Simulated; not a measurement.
**GaAsO₄: a run for the field gradients**

```yaml
crystal:
  lattice:
    - [4.9859028902, 0.0, 0.0]
    - [-2.4929514451, 4.3179185637, 0.0]
    - [0.0, 0.0, 11.46265941]
  atoms:
    - { symbol: Ga, position: [0.44848618, 0.0, 0.3333333333] }
    - { symbol: Ga, position: [0.0, 0.44848618, 0.6666666667] }
    - { symbol: Ga, position: [0.55151382, 0.55151382, 0.0] }
    - { symbol: As, position: [0.44670408, 0.0, 0.8333333333] }
    - { symbol: As, position: [0.0, 0.44670408, 0.1666666667] }
    - { symbol: As, position: [0.55329592, 0.55329592, 0.5] }
    - { symbol: O, position: [0.29901001, 0.39516517, 0.12904844] }
    - { symbol: O, position: [0.60483483, 0.90384484, 0.4623817733] }
    - { symbol: O, position: [0.09615516, 0.70098999, 0.7957151067] }
    - { symbol: O, position: [0.90384484, 0.60483483, 0.5376182267] }
    - { symbol: O, position: [0.70098999, 0.09615516, 0.2042848933] }
    - { symbol: O, position: [0.39516517, 0.29901001, 0.87095156] }
    - { symbol: O, position: [0.39606753, 0.32070897, 0.38236451] }
    - { symbol: O, position: [0.67929103, 0.07535856, 0.7156978433] }
    - { symbol: O, position: [0.92464144, 0.60393247, 0.0490311767] }
    - { symbol: O, position: [0.07535856, 0.67929103, 0.2843021567] }
    - { symbol: O, position: [0.60393247, 0.92464144, 0.9509688233] }
    - { symbol: O, position: [0.32070897, 0.39606753, 0.61763549] }
kpoints:
  mp_grid: { grid: [5, 5, 2] }
scf:
  occupations: { method: fermi_dirac, width: 0.02 }
  max_iter: 75
hamiltonian:
  xc: PBE-sol
  pseudopotentials: { kind: paw }
output:
  forces: true
  stress: true
  populations: true
  efg:
    quadrupole_moments_barn: { Ga: 0.107, As: 0.311, O: -0.02558 }
    contact_densities: true
```

```sh
dft run input.yaml --threads 1 --pin off --max-ram 2560MiB --backend cpu --events-out ev --progress --plain --runs-dir out
```

(1) What happens when this input is run?

Answers

(1) The program refused the input. The input holds an unknown functional. The program says:

```
Error: YAML parse error: error: line 31 column 7: hamiltonian.xc: unknown variant `PBE-sol`, expected one of `lda`, `lda-pw`, `pw92`, `pbe`, `pbesol`, `rpbe`, `revpbe`, `blyp`, `pbe0`, `revpbe0`, `b3lyp`, `b3lyp5`, `hse06`, `wpbeh`, `hiss`, `lc_wpbe`, `cam_b3lyp`, `hf`, `r2scan`, `r2scanh`, `r2scan0`, `r2scan50`
  --> <input>:31:7
   |
29 |   max_iter: 75
30 | hamiltonian:
31 |   xc: PBE-sol
   |       ^ hamiltonian.xc: unknown variant `PBE-sol`, expected one of `lda`, `lda-pw`, `pw92`, `pbe`, `pbesol`, `rpbe`, `revpbe`, `blyp`, `pbe0`, `revpbe0`, `b3lyp`, `b3lyp5`, `hse06`, `wpbeh`, `hiss`, `lc_wpbe`, `cam_b3lyp`, `hf`, `r2scan`, `r2scanh`, `r2scan0`, `r2scan50`
32 |   pseudopotentials: { kind: paw }
33 | output:
   |
```

Against a sound input the change was `hamiltonian.xc`: pbe → PBE-sol; `scf.max_iter`: not typed → 75.

With the sound settings the run converges and gives V_zz (10²¹ V/m²) Ga -2.27 (η 0.70), As -1.03 (η 0.57), O7 13.86 (η 0.46), O13 13.81 (η 0.52); a site carries the number of its first atom in the input. At this cell the principal stresses reach 5 GPa in size with PBE, which can matter for small gradients. The largest force is 0.3 eV/Å, so the atoms aren't at the calculated equilibrium and relaxing them would move these values.
